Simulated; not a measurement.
# TaTe4: the cost of one run

Program: an electronic-structure code. Level of theory: DFT PBE, scalar-relativistic, plane waves, PAW. These are calculated values, not measurements.

### 1 The system as given

It takes space group P4/mcc (No. 124, tetragonal). Conventional cell: a = 6.643 Å, b = 6.643 Å, c = 6.923 Å, α = 90.00°, β = 90.00°, γ = 90.00°. Ta (site symmetry 422) has 8 Te at 2.90 Å as nearest neighbours. Te (site symmetry m) has 2 Ta at 2.90 Å and 3 Te at 3.02 to 3.29 Å as nearest neighbours.

Structure file:

```
Ta Te
1.0
     6.64327    0.00000    0.00000
     0.00000    6.64327    0.00000
     0.00000    0.00000    6.92311
Ta Te
2 8
Direct
  0.00000 0.00000 0.25000
  0.00000 0.00000 0.75000
  0.32107 0.13980 0.00000
  0.67893 0.86020 0.00000
  0.13980 0.32107 0.50000
  0.67893 0.13980 0.50000
  0.32107 0.86020 0.50000
  0.86020 0.67893 0.50000
  0.86020 0.32107 0.00000
  0.13980 0.67893 0.00000
```

It goes back to an entry of the Materials Project.

It is the result of an earlier relaxation at this level (volume 30.55 Å³/atom; gap on the mesh: none (metal)).

### 2 The cell under PBEsol

The input, input.yaml:

```yaml
crystal:
  lattice:
    - [6.6432719905, 0.0, 0.0]
    - [0.0, 6.6432719905, 0.0]
    - [0.0, 0.0, 6.9231112713]
  atoms:
    - { symbol: Ta, position: [0.0, 0.0, 0.25] }
    - { symbol: Ta, position: [0.0, 0.0, 0.75] }
    - { symbol: Te, position: [0.3210748976, 0.1397975641, 0.0] }
    - { symbol: Te, position: [0.6789251024, 0.8602024359, 0.0] }
    - { symbol: Te, position: [0.1397975641, 0.3210748976, 0.5] }
    - { symbol: Te, position: [0.6789251024, 0.1397975641, 0.5] }
    - { symbol: Te, position: [0.3210748976, 0.8602024359, 0.5] }
    - { symbol: Te, position: [0.8602024359, 0.6789251024, 0.5] }
    - { symbol: Te, position: [0.8602024359, 0.3210748976, 0.0] }
    - { symbol: Te, position: [0.1397975641, 0.6789251024, 0.0] }
basis:
  ecutwfc: 420
kpoints:
  mp_grid: { grid: [6, 6, 6] }
hamiltonian:
  xc: pbesol
scf:
  occupations: { method: gaussian, width: 0.1 }
output:
  forces: true
  stress: true
  eigenvalues: true
  write_density: true
  write_potential: true
  elf: true
  volumetric_format: npy
relax:
  adjacent_minimum: "off"
  f_tol: 0.005
  max_steps: 50
  cell: { stress_tol: 0.05 }
```

Command:

```bash
$ dft run input.yaml --threads 4 --pin off --max-ram 10240MiB --backend cpu --events-out ev --progress --plain --runs-dir out
```

What time and memory should one allow on 4 threads of AMD EPYC 9R45 (Zen 5), shared host?

About 43 s, with a peak of 1.4 GiB.
